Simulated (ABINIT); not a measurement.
Crystal: SiC (Moissanite 3C).

```
Si C
1.0
     0.00000    2.17900    2.17900
     2.17900    0.00000    2.17900
     2.17900    2.17900    0.00000
Si C
1 1
Direct
  0.00000 0.00000 0.00000
  0.75000 0.75000 0.75000
```

Base run:

```yaml
Program: ABINIT 10.8.3 (patched build)
Functional: PBE
Potentials_or_basis: unnamed-code NC PBE
Cutoff: 1116 eV
k_mesh: 10 × 10 × 10
Occupations: fermi-dirac, width 0.05 eV
Spin: no spin polarisation
```

Its results: band gap on the k mesh 1.35 eV, indirect (least direct gap 4.54 eV); pressure 3.4 GPa.

**Question.** After a change of settings the same cell gave: band gap on the k mesh 1.61 eV, indirect (least direct gap 5.04 eV); pressure 3.6 GPa. Which change was it?
A. functional from PBE to AM05; potentials or basis from unnamed-code NC PBE to PseudoDojo NC SR PBEsol v0.4.1 standard
B. potentials or basis from unnamed-code NC PBE to JTH PAW PBE v2.0; cutoff from 1116 eV to 544 eV; k mesh from 10 × 10 × 10 to 13 × 13 × 13
C. functional from PBE to r2SCAN; potentials or basis from unnamed-code NC PBE to PseudoDojo NC SR PBE v0.4 stringent; cutoff from 1116 eV to 1333 eV
D. functional from PBE to SCAN; potentials or basis from unnamed-code NC PBE to JTH PAW PBE v2.0; cutoff from 1116 eV to 653 eV

**Answer.** C.

Caveats: a meta-GGA on potentials with a model core is unreliable (some runs); the potentials were made for another functional, which shifts forces and pressure (some runs).

Cost: 10 timed runs behind this (inputs of 2 atoms) needed 13 s to 12 min of wall time each (median 69 s), on one thread of Arm Neoverse V1. Among them: PBE single point, 13 s; PBE band structure, 70 s; AM05 band structure, 70 s; SCAN band structure, 3 min; r2SCAN band structure, 12 min. Launch command: `abinit run.abi > log 2>&1`. The times give a sense of scale, and aren't a controlled comparison. The hosts were shared with other jobs.
